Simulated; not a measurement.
# BaBiClO2: a relaxation, part 2 of 3

Aim: relax the cell and atoms of BaBiClO2.

DFT PBE, scalar-relativistic, plane waves, PAW. Earlier steps stand in the parts before.

## Step 3: Full relaxation

File input.yaml:

```yaml
crystal:
  lattice:
    - [-2.048262, 2.048262, 6.904244]
    - [2.048262, -2.048262, 6.904244]
    - [2.048262, 2.048262, -6.904244]
  atoms:
    - { symbol: Ba, position: [0.862346, 0.862346, 0.0] }
    - { symbol: Bi, position: [0.172994, 0.172994, 0.0] }
    - { symbol: Cl, position: [0.481167, 0.481167, 0.0] }
    - { symbol: O, position: [0.741746, 0.241746, 0.5] }
    - { symbol: O, position: [0.241746, 0.741746, 0.5] }
basis:
  ecutwfc: 420
kpoints:
  mp_grid: { grid: [10, 10, 10] }
hamiltonian:
  xc: pbe
scf:
  occupations: { method: gaussian, width: 0.02 }
output:
  forces: true
  stress: true
  eigenvalues: true
relax:
  adjacent_minimum: "off"
  f_tol: 0.005
  max_steps: 80
  cell: { stress_tol: 0.05 }
```

Launch:

```console
$ dft run input.yaml --threads 1 --pin off --max-ram 2560MiB --backend cpu --events-out ev --progress --plain --runs-dir out
```

Log:

```text
Warning: RAYON_NUM_THREADS=1 ignored (pool sized by the plan → 1); use --threads N
basis.fft_grid_basis auto: the FFT boxes are laid along the combinations [[1, 0, 1], [0, 1, 1], [0, 0, 1]] of the cell's own vectors, 4.097, 4.097 and 7.487 Å long. The dense box has 30×30×54 points. Along the cell's own vectors, as sized, it would have 54×54×54, 3.24 times as many. Of the 8 symmetry operations that the crystal satisfies within crystal.symmetry.tolerance (time reversal apart; of a slab, those that keep its plane) the dense box along the cell's own vectors carries 8, and the one as laid loses 6 of those. basis.fft_grid_basis: typed keeps the cell's own vectors: state it where this run's energies or levels are differenced outside the engine with another run's, or held beside a run that keeps those vectors.
Engine: dft, aarch64-unknown-linux-gnu
Pseudopotentials: kind: paw
Pseudopotential: Ba, paw, valence charge 10, recommended cutoff 420 eV (normal), Ba.paw
Pseudopotential: Bi, paw, valence charge 15, recommended cutoff 420 eV (normal), Bi.paw
Pseudopotential: Cl, paw, valence charge 7, recommended cutoff 420 eV (normal), Cl.paw
Pseudopotential: O, paw, valence charge 6, recommended cutoff 420 eV (normal), O.paw
Functional definition: PBE
  parameter kappa = 0.804
  parameter beta = 0.06672455060314922
  exchange = pbe_x(kappa = kappa, mu = beta*pi^2/3)
  correlation = pbe_c(beta = beta)
Crystal: 5 atoms, lattice volume = 115.864 Å³
Basis set: ecut = 420 eV, 2267 PW (Γ), FFT grids on a1+a3, a2+a3, a3, exchange–correlation on 60×60×108 points (8 copies of the dense FFT grid, shifted against one another)
Bands: 27, of which v1, the nominal top of the filled ones, is band 22 counted from 1 (21 counted from 0)
Symmetry: 8 space group operations
Space group: I4mm (ITA 107), of the structure as read, at distance tolerance 4.9e-5 Å
k-points: 102 of 1000 (time reversal used)
Non-local potential: Ba, projectors of the file, l = 0: 3, l = 1: 2, l = 2: 2, l = 3: 2
Non-local potential: Bi, projectors of the file, l = 0: 2, l = 1: 2, l = 2: 2, l = 3: 2
Non-local potential: Cl, projectors of the file, l = 0: 2, l = 1: 2, l = 2: 2
Non-local potential: O, projectors of the file, l = 0: 2, l = 1: 2, l = 2: 1
PAW form: soft (Blöchl's): semilocal exchange-correlation on the pseudo side does not see the compensation charge
PAW one-centre angular grid: Ba, 194 points (default); XC on 64 Gauss nodes
PAW one-centre angular grid: Bi, 590 points (default); XC on 64 Gauss nodes
PAW one-centre angular grid: Cl, 110 points (default); XC on 64 Gauss nodes
PAW one-centre angular grid: O, 110 points (default); XC on 64 Gauss nodes
Initial density: superposition of atomic densities (neutral atoms: chi_scale 0, normalization atom), corrected by the library's trained network
Initial wavefunctions: pseudopotential atomic-orbital guess
Functional: x = pbe(κ = 0.804, μ = 0.2195149727645171), c = pbe(β = 0.06672455060314922)
SCF iter   1: F=—  HF=-20565.191800 eV  |F-HF|=—  |Δ(HF+E_count)|=         —  Δρ=2.51e-3  dr2=6.54e-3  ethr=1.77e-3  ⟨swp⟩=8.2  Hψ=15262  notcnv=0
preconditioner: auto → Resta (q_TF=auto, 2.322 Å⁻¹)  ε∞=3.2  [insulator: Δε(μ)=1.685 eV  Ē_g=15.196 eV  σ=0.020 eV  W_gap=1.00  n_scr=24 (ndim 8)  ℏωp=22.4 eV  f_vac=0.030  D(μ)=0.00/eV (n_scr^D=0)  ε∞_Penn≈3.2]
SCF iter   2: F=—  HF=-20565.191815 eV  |F-HF|=—  |Δ(HF+E_count)|=   1.54e-5  Δρ=1.57e-3  dr2=2.12e-3  ethr=1.49e-5  ⟨swp⟩=2.6  Hψ=6061  notcnv=0  defer=102
SCF iter   3: F=—  HF=-20565.191642 eV  |F-HF|=—  |Δ(HF+E_count)|=   1.73e-4  Δρ=6.60e-4  dr2=5.42e-4  ethr=4.82e-6  ⟨swp⟩=2.0  Hψ=3902  notcnv=0  defer=102
SCF iter   4: F=—  HF=-20565.191745 eV  |F-HF|=—  |Δ(HF+E_count)|=   1.03e-4  Δρ=1.83e-4  dr2=6.22e-5  ethr=1.23e-6  ⟨swp⟩=2.1  Hψ=4114  notcnv=0  defer=102
SCF iter   5: F=—  HF=-20565.191739 eV  |F-HF|=—  |Δ(HF+E_count)|=   6.07e-6  Δρ=7.64e-5  dr2=1.48e-5  ethr=1.41e-7  ⟨swp⟩=2.9  Hψ=4860  notcnv=0  defer=102
SCF iter   6: F=—  HF=-20565.191740 eV  |F-HF|=—  |Δ(HF+E_count)|=   1.44e-6  Δρ=1.80e-5  dr2=6.36e-7  ethr=3.36e-8  ⟨swp⟩=2.0  Hψ=3661  notcnv=0  defer=102
SCF iter   7: F=-20565.191741 eV  HF=-20565.191741 eV  |F-HF|=2.59e-8  |Δ(HF+E_count)|=   6.37e-7  Δρ=5.65e-6  dr2=5.27e-8  ethr=2.27e-10  ⟨swp⟩=8.9  Hψ=15150  notcnv=0
SCF 1 converged in 7 iterations: F = -20565.191741 eV  dr2 = 5.27e-8
relax step   1: F+E_penalty+E_count = -20565.19174083 eV  Δ(F+E_penalty+E_count) = +0.000e0 eV  max|allowed force component| = 2.436e-1 eV/Å  Δτ_max = 0.0000 Å  P = -0.962 GPa  Ω = 115.864 Å³  (7 SCF iters, dr2 threshold 1.00e-7 eV, accepted)
Crystal: 5 atoms, lattice volume = 113.817 Å³
Basis set: ecut = 420 eV, 2235 PW (Γ), FFT grids on a1+a3, a2+a3, a3, exchange–correlation on 60×60×108 points (8 copies of the dense FFT grid, shifted against one another)
Initial density: handed on by an earlier stage of this run
Initial wavefunctions: those handed on with the density
iter 1 solved again at ethr=1.15e-4 eV; its pass at ethr=3.10e-3 eV (dr2=5.08e-2 eV) is discarded
SCF iter   1: F=—  HF=-20565.180746 eV  |F-HF|=—  |Δ(HF+E_count)|=         —  Δρ=5.28e-3  dr2=5.15e-2  ethr=1.15e-4  ⟨swp⟩=1.2  Hψ=16070  notcnv=0
preconditioner: auto → Resta (q_TF=auto, 2.329 Å⁻¹)  ε∞=3.2  [insulator: Δε(μ)=2.034 eV  Ē_g=15.347 eV  σ=0.020 eV  W_gap=1.00  n_scr=24 (ndim 8)  ℏωp=22.6 eV  f_vac=0.034  D(μ)=0.00/eV (n_scr^D=0)  ε∞_Penn≈3.2]
SCF iter   2: F=—  HF=-20565.170654 eV  |F-HF|=—  |Δ(HF+E_count)|=   1.01e-2  Δρ=2.70e-3  dr2=8.21e-3  ethr=1.15e-4  ⟨swp⟩=3.3  Hψ=4713  notcnv=0
SCF iter   3: F=—  HF=-20565.168951 eV  |F-HF|=—  |Δ(HF+E_count)|=   1.70e-3  Δρ=1.30e-3  dr2=2.44e-3  ethr=1.87e-5  ⟨swp⟩=2.9  Hψ=4358  notcnv=0
SCF iter   4: F=—  HF=-20565.168520 eV  |F-HF|=—  |Δ(HF+E_count)|=   4.32e-4  Δρ=3.07e-4  dr2=1.07e-4  ethr=5.55e-6  ⟨swp⟩=2.3  Hψ=4637  notcnv=0
SCF iter   5: F=—  HF=-20565.168535 eV  |F-HF|=—  |Δ(HF+E_count)|=   1.52e-5  Δρ=6.62e-5  dr2=5.66e-6  ethr=2.43e-7  ⟨swp⟩=3.0  Hψ=5269  notcnv=0
SCF iter   6: F=-20565.168542 eV  HF=-20565.168542 eV  |F-HF|=5.87e-7  |Δ(HF+E_count)|=   6.66e-6  Δρ=1.62e-5  dr2=3.07e-7  ethr=1.14e-9  ⟨swp⟩=5.7  Hψ=15603  notcnv=0
SCF 2 converged in 6 iterations: F = -20565.168542 eV  dr2 = 3.07e-7
relax step   2: F+E_penalty+E_count = -20565.16854228 eV  Δ(F+E_penalty+E_count) = +2.320e-2 eV  max|allowed force component| = 7.450e-1 eV/Å  Δτ_max = 0.0663 Å  P = +1.607 GPa  Ω = 113.817 Å³  energy of the carried Pulay correction = +2.866e-3 eV  (6 SCF iters, dr2 threshold 5.00e-7 eV, rejected (line search))
Crystal: 5 atoms, lattice volume = 114.732 Å³
Basis set: ecut = 420 eV, 2251 PW (Γ), FFT grids on a1+a3, a2+a3, a3, exchange–correlation on 60×60×108 points (8 copies of the dense FFT grid, shifted against one another)
iter 1 solved again at ethr=7.33e-5 eV; its pass at ethr=3.10e-3 eV (dr2=3.23e-2 eV) is discarded
SCF iter   1: F=—  HF=-20565.207467 eV  |F-HF|=—  |Δ(HF+E_count)|=         —  Δρ=4.21e-3  dr2=3.21e-2  ethr=7.33e-5  ⟨swp⟩=1.4  Hψ=15135  notcnv=0
preconditioner: auto → Resta (q_TF=auto, 2.326 Å⁻¹)  ε∞=3.2  [insulator: Δε(μ)=1.573 eV  Ē_g=15.223 eV  σ=0.020 eV  W_gap=1.00  n_scr=24 (ndim 8)  ℏωp=22.5 eV  f_vac=0.028  D(μ)=0.00/eV (n_scr^D=0)  ε∞_Penn≈3.2]
SCF iter   2: F=—  HF=-20565.201410 eV  |F-HF|=—  |Δ(HF+E_count)|=   6.06e-3  Δρ=2.16e-3  dr2=4.98e-3  ethr=7.30e-5  ⟨swp⟩=3.2  Hψ=4791  notcnv=0
SCF iter   3: F=—  HF=-20565.200421 eV  |F-HF|=—  |Δ(HF+E_count)|=   9.89e-4  Δρ=1.02e-3  dr2=1.44e-3  ethr=1.13e-5  ⟨swp⟩=2.1  Hψ=4350  notcnv=0
SCF iter   4: F=—  HF=-20565.200194 eV  |F-HF|=—  |Δ(HF+E_count)|=   2.28e-4  Δρ=2.48e-4  dr2=6.94e-5  ethr=3.27e-6  ⟨swp⟩=2.0  Hψ=4368  notcnv=0
SCF iter   5: F=—  HF=-20565.200203 eV  |F-HF|=—  |Δ(HF+E_count)|=   9.27e-6  Δρ=4.63e-5  dr2=2.87e-6  ethr=1.58e-7  ⟨swp⟩=3.0  Hψ=5301  notcnv=0
SCF iter   6: F=—  HF=-20565.200201 eV  |F-HF|=—  |Δ(HF+E_count)|=   1.76e-6  Δρ=1.18e-5  dr2=1.64e-7  ethr=6.51e-9  ⟨swp⟩=2.0  Hψ=3843  notcnv=0
SCF iter   7: F=—  HF=-20565.200201 eV  |F-HF|=—  |Δ(HF+E_count)|=   3.35e-7  Δρ=2.46e-6  dr2=9.21e-9  ethr=3.74e-10  ⟨swp⟩=2.0  Hψ=4154  notcnv=0
SCF iter   8: F=—  HF=-20565.200201 eV  |F-HF|=—  |Δ(HF+E_count)|=   1.57e-8  Δρ=7.86e-7  dr2=8.11e-10  ethr=2.09e-11  ⟨swp⟩=2.0  Hψ=4513  notcnv=0
SCF iter   9: F=-20565.200201 eV  HF=-20565.200201 eV  |F-HF|=4.37e-11  |Δ(HF+E_count)|=  9.68e-10  Δρ=1.78e-7  dr2=4.20e-11  ethr=1.00e-12  ⟨swp⟩=4.3  Hψ=13709  notcnv=0
SCF 3 converged in 9 iterations: F = -20565.200201 eV  dr2 = 4.20e-11
relax step   3: F+E_penalty+E_count = -20565.20020140 eV  Δ(F+E_penalty+E_count) = -8.461e-3 eV  max|allowed force component| = 4.842e-2 eV/Å  Δτ_max = 0.0139 Å  P = -0.108 GPa  Ω = 114.732 Å³  energy of the carried Pulay correction = +1.579e-3 eV  (9 SCF iters, accepted)
Crystal: 5 atoms, lattice volume = 114.690 Å³
iter 1 solved again at ethr=3.06e-7 eV; its pass at ethr=3.10e-3 eV (dr2=1.34e-4 eV) is discarded
SCF iter   1: F=—  HF=-20565.200379 eV  |F-HF|=—  |Δ(HF+E_count)|=         —  Δρ=3.30e-4  dr2=1.29e-4  ethr=3.06e-7  ⟨swp⟩=2.1  Hψ=15021  notcnv=0
preconditioner: auto → Resta (q_TF=auto, 2.326 Å⁻¹)  ε∞=3.2  [insulator: Δε(μ)=1.701 eV  Ē_g=15.250 eV  σ=0.020 eV  W_gap=1.00  n_scr=24 (ndim 8)  ℏωp=22.5 eV  f_vac=0.029  D(μ)=0.00/eV (n_scr^D=0)  ε∞_Penn≈3.2]
SCF iter   2: F=—  HF=-20565.200347 eV  |F-HF|=—  |Δ(HF+E_count)|=   3.15e-5  Δρ=1.49e-4  dr2=1.88e-5  ethr=2.93e-7  ⟨swp⟩=2.0  Hψ=4805  notcnv=0
SCF iter   3: F=—  HF=-20565.200344 eV  |F-HF|=—  |Δ(HF+E_count)|=   3.14e-6  Δρ=7.06e-5  dr2=3.97e-6  ethr=4.28e-8  ⟨swp⟩=2.0  Hψ=4077  notcnv=0
SCF iter   4: F=—  HF=-20565.200344 eV  |F-HF|=—  |Δ(HF+E_count)|=   5.32e-8  Δρ=3.25e-5  dr2=9.04e-7  ethr=9.02e-9  ⟨swp⟩=1.0  Hψ=2754  notcnv=0
SCF iter   5: F=-20565.200344 eV  HF=-20565.200344 eV  |F-HF|=1.09e-8  |Δ(HF+E_count)|=   6.70e-8  Δρ=6.75e-6  dr2=4.72e-8  ethr=3.33e-10  ⟨swp⟩=3.1  Hψ=12760  notcnv=0
SCF 4 converged in 5 iterations: F = -20565.200344 eV  dr2 = 4.72e-8
relax step   4: F+E_penalty+E_count = -20565.20034405 eV  Δ(F+E_penalty+E_count) = -1.427e-4 eV  max|allowed force component| = 1.357e-2 eV/Å  Δτ_max = 0.0034 Å  P = +0.004 GPa  Ω = 114.690 Å³  energy of the carried Pulay correction = +1.638e-3 eV  (5 SCF iters, dr2 threshold 1.47e-7 eV, accepted)
Crystal: 5 atoms, lattice volume = 114.657 Å³
iter 1 solved again at ethr=3.54e-8 eV; its pass at ethr=3.10e-3 eV (dr2=1.56e-5 eV) is discarded
SCF iter   1: F=—  HF=-20565.200418 eV  |F-HF|=—  |Δ(HF+E_count)|=         —  Δρ=1.00e-4  dr2=1.48e-5  ethr=3.54e-8  ⟨swp⟩=2.0  Hψ=14793  notcnv=0
preconditioner: auto → Resta (q_TF=auto, 2.326 Å⁻¹)  ε∞=3.2  [insulator: Δε(μ)=1.689 eV  Ē_g=15.247 eV  σ=0.020 eV  W_gap=1.00  n_scr=24 (ndim 8)  ℏωp=22.5 eV  f_vac=0.028  D(μ)=0.00/eV (n_scr^D=0)  ε∞_Penn≈3.2]
SCF iter   2: F=—  HF=-20565.200407 eV  |F-HF|=—  |Δ(HF+E_count)|=   1.11e-5  Δρ=4.69e-5  dr2=2.12e-6  ethr=3.37e-8  ⟨swp⟩=2.0  Hψ=4857  notcnv=0
SCF iter   3: F=—  HF=-20565.200408 eV  |F-HF|=—  |Δ(HF+E_count)|=   1.47e-6  Δρ=2.30e-5  dr2=6.14e-7  ethr=4.82e-9  ⟨swp⟩=2.2  Hψ=4328  notcnv=0
SCF iter   4: F=—  HF=-20565.200408 eV  |F-HF|=—  |Δ(HF+E_count)|=   7.73e-8  Δρ=6.41e-6  dr2=5.30e-8  ethr=1.40e-9  ⟨swp⟩=2.3  Hψ=4052  notcnv=0
SCF iter   5: F=-20565.200408 eV  HF=-20565.200408 eV  |F-HF|=1.71e-9  |Δ(HF+E_count)|=   7.43e-9  Δρ=1.15e-6  dr2=1.97e-9  ethr=2.62e-11  ⟨swp⟩=5.0  Hψ=10857  notcnv=0
SCF 5 converged in 5 iterations: F = -20565.200408 eV  dr2 = 1.97e-9
relax step   5: F+E_penalty+E_count = -20565.20040827 eV  Δ(F+E_penalty+E_count) = -6.422e-5 eV  max|allowed force component| = 2.180e-3 eV/Å  Δτ_max = 0.0010 Å  P = -0.001 GPa  Ω = 114.657 Å³  energy of the carried Pulay correction = +1.684e-3 eV  (5 SCF iters, dr2 threshold 1.15e-8 eV, accepted)
Basis set: ecut = 420 eV, 2251 PW (Γ), FFT grids on a1+a3, a2+a3, a3, exchange–correlation on 60×60×100 points (8 copies of the dense FFT grid, shifted against one another)
Initial wavefunctions: pseudopotential atomic-orbital guess (no wavefunctions were taken with the density)
iter 1 solved again at ethr=1.23e-6 eV; its pass at ethr=3.10e-3 eV (dr2=5.41e-4 eV) is discarded
SCF iter   1: F=—  HF=-20565.198806 eV  |F-HF|=—  |Δ(HF+E_count)|=         —  Δρ=5.21e-5  dr2=5.17e-7  ethr=1.23e-6  ⟨swp⟩=3.0  Hψ=21592  notcnv=0
eigensolver tolerance schedule: the retry pair's looser diagonalisation over-reported the residual by 1046.12 of it (diagonalisation noise at 0.71 of the residual, at the tolerance the schedule requests for it); recorded, not acted on — ethr = c·dr2/N_el stays at c = 1.0e-1
preconditioner: auto → Resta (q_TF=auto, 2.326 Å⁻¹)  ε∞=3.2  [insulator: Δε(μ)=1.691 eV  Ē_g=15.247 eV  σ=0.020 eV  W_gap=1.00  n_scr=24 (ndim 8)  ℏωp=22.5 eV  f_vac=0.028  D(μ)=0.00/eV (n_scr^D=0)  ε∞_Penn≈3.2]
SCF iter   2: F=—  HF=-20565.198805 eV  |F-HF|=—  |Δ(HF+E_count)|=   7.94e-7  Δρ=2.55e-5  dr2=2.60e-7  ethr=1.17e-9  ⟨swp⟩=3.1  Hψ=6366  notcnv=0
SCF iter   3: F=—  HF=-20565.198806 eV  |F-HF|=—  |Δ(HF+E_count)|=   1.58e-7  Δρ=1.34e-5  dr2=3.87e-8  ethr=5.92e-10  ⟨swp⟩=2.0  Hψ=3649  notcnv=0
SCF iter   4: F=—  HF=-20565.198806 eV  |F-HF|=—  |Δ(HF+E_count)|=   5.75e-8  Δρ=9.11e-7  dr2=6.79e-10  ethr=8.80e-11  ⟨swp⟩=2.0  Hψ=4386  notcnv=0
SCF iter   5: F=—  HF=-20565.198806 eV  |F-HF|=—  |Δ(HF+E_count)|=  3.71e-10  Δρ=3.02e-7  dr2=7.01e-11  ethr=1.54e-12  ⟨swp⟩=2.3  Hψ=4244  notcnv=0
SCF iter   6: F=-20565.198806 eV  HF=-20565.198806 eV  |F-HF|=0.00e0  |Δ(HF+E_count)|=  8.73e-11  Δρ=5.11e-8  dr2=5.27e-12  ethr=1.00e-12  ⟨swp⟩=4.9  Hψ=10638  notcnv=0
SCF 6 converged in 6 iterations: F = -20565.198806 eV  dr2 = 5.27e-12
relax step   6: F+E_penalty+E_count = -20565.19880567 eV  Δ(F+E_penalty+E_count) = +1.603e-3 eV  max|allowed force component| = 2.229e-3 eV/Å  Δτ_max = 0.0000 Å  P = -0.024 GPa  Ω = 114.657 Å³  stress off target by 2.85e-2 GPa  SCF on the basis re-selected at this cell (its energy is not comparable with the rows above)  (6 SCF iters)
basis re-selected at this cell: Δ(F+E_penalty+E_count) = +1.603e-3 eV, ΔP = -0.023 GPa vs the last step (what re-selecting the basis moved, of the pressure what is left beyond the Pulay correction that the steps carried, after the strain that the cell walked since its last selection, with what the two solves' SCF thresholds leave and, on support functions, any second-order correction that the steps lacked; it is no measure of the basis error at this ecutwfc). The dense FFT grid was sized anew with the basis: this SCF ran on 30×30×50 points, the steps before it on 30×30×54, so part of this shift can come from that change (see relax.cell in the input reference). This SCF's stress stands 2.85e-2 GPa from its target on what of the cell is left free (relax.cell.stress_tol is 5.00e-2 GPa) and its largest allowed force component is 2.23e-3 eV/Å (relax.f_tol is 5.00e-3 eV/Å): within both
SCF converged after 6 iterations
Free energy (F): -20565.198806 eV
Harris-Foulkes:  -20565.198806 eV  (|F-HF|=0.00e0)
Internal energy: -20565.198806 eV  (E = F + TS)
E sigma→0 (E₀):  -20565.198806 eV
Fermi energy:    7.179409 eV
--- Per-component energies (eV) ---
  E_band       = -196.671027
  E_kinetic    = 981.207434
  E_local      = -3449.799834  (includes V_loc(G=0)·N_el)
  E_nonlocal   = 746.129980
  E_hartree    = 1254.768103
  E_xc         = -575.418068
  E_vxc        = -591.793378  (∫ρ·V_xc dr)
  E_paw        = -16865.398496  (= ΣΔE_a)
  E_vpaw       = -391.955992  (= ΣTr[D̂ρ^β])
  E_aug_tail   = 0.004570  (compensation charges beyond the density's cutoff)
  E_ewald      = -2656.692495
  E_smearing   = -0.000000  (= −TS)
  E_closure    = 0.000000  (closes the sum)
  Σ components = -20565.198806   (vs F -20565.198806, Δ=0.00e0)
--- Forces (eV/Å), atoms counted from 1 ---
  atom   1  Ba    -0.00000000    -0.00000000     0.00222979
  atom   2  Bi     0.00000000     0.00000000     0.00125010
  atom   3  Cl    -0.00000000     0.00000000    -0.00100306
  atom   4  O      0.00000000     0.00000000    -0.00123704
  atom   5  O      0.00000000     0.00000000    -0.00123704
  max |Σ_I F_I| component: 2.75e-6 eV/Å
--- Stress (GPa, compression-positive) ---
       -0.028547      -0.000000      -0.000000
       -0.000000      -0.028547       0.000000
       -0.000000       0.000000      -0.013960
  P = ⅓ Tr σ = -0.0237 GPa (-0.237 kbar)
--- Band table (eV; the first three rows and the last of 102) ---
  k-point 0: bands = ["-18.8792", "-15.7236", "-15.6587", "-15.6210", "-15.6210", "-15.4923", "-10.9322", "-9.0383", "-7.4976", "-4.0009", "-4.0009", "-3.8216", "-1.3430", "2.6425", "2.6425", "3.8823", "4.5970", "4.5970", "4.9117", "5.5070", "5.7825", "5.7825", "8.1791", "11.3448", "11.9718", "12.4333", "12.4333"]
  k-point 1: bands = ["-18.8667", "-15.7147", "-15.6587", "-15.6232", "-15.6181", "-15.4942", "-10.8545", "-9.1329", "-7.4923", "-4.0071", "-4.0067", "-3.8652", "-1.5433", "2.5284", "2.8023", "4.0828", "4.4397", "4.5258", "4.9421", "5.4667", "5.7985", "5.8152", "8.4441", "11.4822", "11.5765", "12.3423", "12.3682"]
  k-point 2: bands = ["-18.8341", "-15.6972", "-15.6620", "-15.6259", "-15.6039", "-15.4993", "-10.6373", "-9.3686", "-7.4655", "-4.0773", "-4.0406", "-3.9287", "-2.1218", "2.5130", "3.2440", "4.1940", "4.3270", "4.3673", "5.0076", "5.2058", "5.8748", "5.9101", "9.0493", "11.1285", "11.5107", "12.5307", "12.5342"]
  k-point 101: bands = ["-18.8790", "-15.7236", "-15.6584", "-15.6210", "-15.6210", "-15.4923", "-10.9406", "-9.0383", "-7.4845", "-4.0025", "-4.0025", "-3.7935", "-1.3905", "2.6740", "2.6740", "3.9351", "4.5674", "4.5674", "4.9219", "5.4708", "5.7696", "5.7696", "8.0247", "11.1729", "11.7287", "12.3104", "12.3104"]
--- Relaxed structure (5 steps of the walk, 4 accepted, 1 SCFs on fresh bases) ---
  F+E_penalty+E_count = -20565.19880567 eV   max|allowed force component| = 2.229e-3 eV/Å   (the final SCF, on the basis selected at the relaxed cell)
  cell:  # Å, volume = 114.6568 Å³
    - [-2.0397696315946128, 2.0397696315946128, 6.889342226289443]
    - [2.0397696315946128, -2.0397696315946128, 6.889342226289443]
    - [2.0397696315946128, 2.0397696315946128, -6.889342226289443]
  atoms:
    - { symbol: Ba, position: [0.8614338712291238, 0.8614338712291238, 8.451677426512729e-34] }
    - { symbol: Bi, position: [0.1733889504147262, 0.1733889504147262, 1.0576418557421586e-34] }
    - { symbol: Cl, position: [0.48013708365769636, 0.48013708365769636, 3.737324970424664e-34] }
    - { symbol: O, position: [0.7425195473492268, 0.24251954734922676, 0.5] }
    - { symbol: O, position: [0.24251954734922676, 0.7425195473492268, 0.5] }
```

It took 3.8 min on 1 thread of Arm Neoverse V1, shared host; peak memory 0.55 GiB.

Step by step:

```csv
step,energy from step 1 (eV/cell),largest force component (eV/Å),pressure (GPa),volume (Å³)
1,0.0000,0.2436,-0.96,115.86
2,0.0232,0.7450,1.61,113.82
3,-0.0085,0.0484,-0.11,114.73
4,-0.0086,0.0136,0.00,114.69
5,-0.0087,0.0022,0.00,114.66
6,-0.0071,0.0022,-0.02,114.66
```

Step 1 is the start. Step 6 repeats the geometry before it on a plane-wave basis chosen anew for that cell, so its energy need not be comparable with the rows above. Step 2 was tried and not accepted.

Lengths and angles in the start's conventional setting:

|  | before | after | change |
| --- | --- | --- | --- |
| a (Å) | 4.097 | 4.080 | -0.4 % |
| b (Å) | 4.097 | 4.080 | -0.4 % |
| c (Å) | 13.808 | 13.779 | -0.2 % |
| volume (Å³/atom) | 23.17 | 22.93 | -1.0 % |
| shortest distance (Å) | 2.258 | 2.251 | -0.3 % |
| space group (0.01 Å) | I4mm | I4mm | same |

The run keeps the 8 symmetry operations of the start, so it could not have lowered the symmetry.

(Part 2 of 3 ends here.)
